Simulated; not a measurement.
## H4BrN: field gradients against cell size

Reference cell: a structure deposited in the COD, ions relaxed with PBE at fixed cell.

```cif
data_H4BrN
_symmetry_space_group_name_H-M 'P4/nmm:1'
_symmetry_Int_Tables_number 129
_cell_length_a 5.8260
_cell_length_b 5.8260
_cell_length_c 4.1360
_cell_angle_alpha 90.000
_cell_angle_beta 90.000
_cell_angle_gamma 90.000
loop_
_atom_site_label
_atom_site_type_symbol
_atom_site_symmetry_multiplicity
_atom_site_Wyckoff_symbol
_atom_site_fract_x
_atom_site_fract_y
_atom_site_fract_z
H H 8 i 0.0000 0.1472 0.1440
Br Br 2 c 0.0000 0.5000 0.4251
N N 2 a 0.0000 0.0000 0.0000
```

One atom of each set is listed.

All values are calculated (DFT, PBE, plane waves and PAW (field gradients read without the response of the frozen cores, which leaves them typically 4 to 6 % off), scalar-relativistic, 420 eV cutoff, Γ-centred 5×5×7 k-points, Fermi–Dirac smearing 0.02 eV), not measured.

The cell is scaled uniformly, and the ions keep their fractional positions.

Task: How do the gradients (10²¹ V/m²) respond?

Result: 

| V/V₀ | H V_zz (η) | Br V_zz (η) | N V_zz (η) |
| --- | --- | --- | --- |
| 0.97 | 2.87 (0.00) | -3.58 (0.00) | -0.065 (0.00) |
| 1.00 | 2.67 (0.00) | -3.67 (0.00) | -0.067 (0.00) |
| 1.02 | 2.54 (0.00) | -3.72 (0.00) | -0.070 (0.00) |

Logarithmic slopes d ln|V_zz|/d ln V over the series: H -2.5, Br 0.8, N 1.4. Point charges on a uniformly scaled lattice would give −1; charge that moves in the bonds makes the difference.

The atoms aren't relaxed in the scaled cells (forces up to 0.36 eV/Å): every bond scales with the cell, where a real crystal would keep its stiff bonds nearly fixed.

The lattice is static: at room temperature ammonium may turn and average the couplings of its hydrogen.

Run times: 3 timed runs behind this (inputs of 12 atoms) needed 4.2 to 14 s of wall time each, on one thread of Intel Xeon Platinum 8488C (Sapphire Rapids). Launch command: `dft run input.yaml --threads 1 --pin off --max-ram 3072MiB --backend cpu --events-out ev --progress --plain --runs-dir out`. The hosts were shared with other jobs. The program was a development build.
